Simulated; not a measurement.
CsH:

```
CELL_PARAMETERS angstrom
0.00000 3.18800 3.18800
3.18800 0.00000 3.18800
3.18800 3.18800 0.00000
ATOMIC_POSITIONS crystal
Cs 0.00000 0.00000 0.00000
H 0.50000 0.50000 0.50000
```

Base run:

```yaml
Program: an electronic-structure code
Functional: PBEsol
Potentials_or_basis: all-electron LAPW, inner shells corrected to Dirac's equation
Cutoff: 99 eV
Density_cutoff: 396 eV
Basis_error_allowed: 0.001 eV/atom
k_mesh: 7 × 7 × 7
Occupations: fermi-dirac, width 0.05 eV
Spin: no spin polarisation
```

Its results: band gap on the k mesh 2.41 eV, direct; pressure -0.5 GPa.

Question: The run is repeated on the same cell with these changes: functional from PBEsol to LDA; potentials or basis from all-electron LAPW, inner shells corrected to Dirac's equation to all-electron LAPW, scalar-relativistic. What comes out?

Answer: Band gap on the k mesh 2.23 eV, direct; pressure -1.3 GPa.

Caveats: spin-orbit coupling is left out, which moves the levels of the heavy elements; the mesh misses the band edges, which the band path finds closer together.

Not every run made on this cell is shown here.

Wall times with 2 atoms in the input: LDA band structure, 3.6 s on one thread of Arm Neoverse V2; PBEsol band structure, 4 s on one thread of Arm Neoverse V1. The times give a sense of scale, and aren't a controlled comparison. The hosts were shared, so the times are rough. The program was a development build.
